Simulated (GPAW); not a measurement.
Ga:

```
Ga
1.0
     3.81696   -2.32663    0.00000
     3.81696    2.32663    0.00000
     0.00000    0.00000    4.48825
Ga
4
Direct
  0.66555 0.00969 0.25000
  0.00969 0.66555 0.75000
  0.33445 0.99031 0.75000
  0.99031 0.33445 0.25000
```

This isn't the form of Ga at room conditions, which is orthorhombic.

| Quantity | Value |
| --- | --- |
| Program | GPAW 26.7.0 |
| Task | relaxation of cell and atoms |
| Functional | PBEsol |
| Dispersion | D3(BJ) |
| Potentials or basis | PAW data sets generated in the run's folder for this functional |
| Cutoff | 600 eV |
| Basis | pw |
| k mesh | 6 × 6 × 5 |
| Occupations | fermi-dirac, width 0.05 eV |
| Spin | no spin polarisation |

At the start: pressure -1.7 GPa; volume 19.93 Å³/atom.

Question: Where does the relaxation end?

Answer: Over 16 steps the energy falls by 8.5 meV/atom and the volume is 19.17 Å³/atom (-3.8 %); space group Cmcm (No. 63, to 0.05 Å).

The path:
```csv
step,energy change (eV),largest force (eV/Å),pressure (GPa),volume (Å³)
1,0.0000,0.0399,-1.70,79.72
2,-0.0022,0.0407,-1.58,79.54
3,-0.0182,0.0744,0.47,76.86
4,-0.0188,0.0660,0.34,77.00
5,-0.0219,0.0480,-0.06,77.38
6,-0.0250,0.0912,-0.21,77.43
7,-0.0288,0.1281,-0.15,77.16
8,-0.0312,0.1144,0.04,76.77
9,-0.0324,0.0518,0.15,76.62
10,-0.0329,0.0138,0.09,76.67
11,-0.0330,0.0191,0.00,76.75
12,-0.0332,0.0208,-0.09,76.84
13,-0.0334,0.0185,-0.16,76.90
14,-0.0337,0.0109,-0.21,76.90
15,-0.0339,0.0037,-0.15,76.79
16,-0.0340,0.0046,-0.04,76.67
```

Final structure:
```
Ga
1.0
     3.84587   -2.23293    0.00000
     3.84587    2.23293    0.00000
     0.00000    0.00000    4.46379
Ga
4
Direct
  0.65579 0.02579 0.25000
  0.02579 0.65579 0.75000
  0.34421 0.97421 0.75000
  0.97421 0.34421 0.25000
```

Caveat: the real-space grid changes only in steps as the cell moves; pairwise dispersion overbinds metals, which lowers pressure and volume.

The PBEsol+D3(BJ) cell relaxation behind this (4 atoms in its input) needed 8.9 min of wall time on one thread of Arm Neoverse V1. The host was shared, so the time is rough.
